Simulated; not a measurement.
The system is TiZn3.

```xyz
4
Lattice="3.8808 0.0000 0.0000 0.0000 3.8808 0.0000 0.0000 0.0000 3.8808" Properties=species:S:1:pos:R:3 pbc="T T T"
Zn    1.9404    0.0000    1.9404
Zn    1.9404    1.9404    0.0000
Zn    0.0000    1.9404    1.9404
Ti    0.0000    0.0000    0.0000
```

The cell comes from a database or a generator and needn't be the stable form of this composition.

Program: an electronic-structure code. Alike in all runs: task band structure; potentials or basis built-in PAW; no spin polarisation; cell as given; k mesh 5 × 5 × 5; smearing fermi-dirac 0.05 eV.

Order these runs on this cell by their pressure, lowest first.
A. level revPBE; cutoff (eV) 420
B. level PBEsol; cutoff (eV) 420
C. level r2SCAN; cutoff (eV) 500
D. level BLYP; cutoff (eV) 420
E. level PBE; cutoff (eV) 420

B (-2.1 GPa), C (-0.2 GPa), E (3.4 GPa), A (6.0 GPa), D (8.8 GPa).

Caveats: the PAW data sets come from PBE, with cores solved anew for the run's functional, which leaves a small shift of forces and pressure (some runs).

Time and hardware: 5 timed runs behind this (inputs of 4 atoms) took 3.1 to 6.7 s of wall time each (median 3.6 s), on 2 threads of Arm Neoverse V1. The hosts were shared with other jobs. The program was a development build.
